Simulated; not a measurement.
Runs of the program on Ti3Si. The structure is cubic, space group Fm-3m (No. 225). Conventional cell: a = 6.289 Å, b = 6.289 Å, c = 6.289 Å, α = 90.00°, β = 90.00°, γ = 90.00°. Ti (site symmetry m-3m) has 8 Ti at 2.72 Å as nearest neighbours. Ti (site symmetry -43m) has 4 Ti at 2.72 Å and 4 Si at 2.72 Å as nearest neighbours. Si (site symmetry m-3m) is surrounded by 8 Ti at 2.72 Å. The cell comes from a database or a generator and needn't be the stable form of this composition.

| task | level | potentials or basis | cutoff (eV) | basis error allowed | pressure (GPa) | V0 of scaled cells (Å³/atom) | B0 (GPa) |
| --- | --- | --- | --- | --- | --- | --- | --- |
| equation of state | r2SCAN | all-electron LAPW, scalar-relativistic | - | 0.002 eV/atom | - | 15.32 | 140 |
| single point | PBEsol | all-electron LAPW, scalar-relativistic | 248 | 0.001 eV/atom | -5.0 | - | - |
| band structure | LDA | all-electron LAPW, scalar-relativistic | 230 | 0.002 eV/atom | -9.1 | - | - |
| band structure | r2SCAN | all-electron LAPW, scalar-relativistic | 230 | 0.002 eV/atom | (a) | - | - |
| band structure | PBEsol | all-electron LAPW, non-relativistic | 230 | 0.002 eV/atom | (b) | - | - |
| equation of state | PBEsol | all-electron LAPW, scalar-relativistic | - | 0.001 eV/atom | - | 14.97 | 142 |
| band structure | PBEsol | all-electron LAPW, scalar-relativistic | 230 | 0.002 eV/atom | -5.0 | - | - |
| band structure | PBEsol | all-electron LAPW, inner shells corrected to Dirac's equation | 230 | 0.002 eV/atom | -5.0 | - | - |

Alike in all rows: no spin polarisation; cell as given; k mesh 7 × 7 × 7; smearing fermi-dirac 0.05 eV.

Problem. Estimate the missing entries.

Solution. (a) -2.0; (b) -4.7.

Not every run made on this cell is shown here.

Wall-clock times with 4 atoms in the input: PBEsol single point, 8.8 s; LDA band structure, 9.2 s; PBEsol band structure (3 runs), 9.2 to 10 s each; r2SCAN band structure, 13 s; PBEsol equation of state, 56 s; r2SCAN equation of state, 70 s. They ran on 2 threads of various Arm Neoverse and Intel Xeon processors. Each time covers all that its run computed. The hosts were shared, so the times are rough. The program was a development build.
